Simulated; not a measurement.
## NaTiSnP₃O₁₂: Sn-119 Mössbauer parameters

Cell: a computed structure from the Materials Project (it need not be an observed phase), atoms as given.

Space group R3c:H (No. 161); a = 8.6807, c = 22.4248 Å, γ = 120.00°.

```csv
site,Wyckoff,site symmetry,x,y,z
Na,6a,3.,0.0000,0.0000,0.4992
Ti,6a,3.,0.0000,0.0000,0.3547
Sn,6a,3.,0.0000,0.0000,0.6470
P,18b,1,0.6649,0.0427,0.5840
O13,18b,1,0.1632,0.9722,0.4113
O19,18b,1,0.8306,0.0214,0.5882
O25,18b,1,0.9762,0.8037,0.3060
O31,18b,1,0.0285,0.2106,0.6936
```

One atom of each set is listed; the run and its k-mesh use a cell of 36 atoms with edges of 9.00, 9.00, 9.00 Å.

Computed with an electronic-structure code: DFT, r2SCAN, plane waves and PAW, scalar-relativistic, 500 eV cutoff, Γ-centred 3×3×3 k-points, Fermi–Dirac smearing 0.02 eV.

Isomer shifts (against SnO₂) follow from the electron density at the nucleus, δ = α(ρ − ρ₀), with α = 0.093 mm s⁻¹ a₀³ and ρ₀ = 183072.84 a₀⁻³ from a line fitted to 8 measured compounds at this level of theory (rms miss 0.14 mm/s). ΔE_Q = ½eQV_zz(1 + η²/3)^½ with Q = -0.132 b for the 23.9 keV state.

Problem. Where do the absorption lines lie?

Solution. Sn (2 atoms a cell): δ = -0.38, |ΔE_Q| = 0.06 mm/s, a doublet too narrow to resolve, seen as one line at -0.38 mm/s.

At this cell the principal stresses reach 5 GPa in size with r2SCAN, which can matter for small gradients. The largest force is 0.3 eV/Å, so the atoms aren't at the calculated equilibrium and relaxing them would move these values. Without spin–orbit coupling (the program notes it for Sn) the gradients can shift by some per cent, and by up to a factor of two, as the program warns. With these PAW files V_zz is typically within 2 to 3 % of all-electron values, but misses above 10 % occur on Sn.

Hardware: 1 thread of Arm Neoverse V1 (aarch64; 8 cores open to the job, memory cap 2.5 GiB, no GPU), a shared host with a load of 0.6 a core. Wall time 3.7 min, CPU time 3.7 min, peak memory 2.4 GiB.
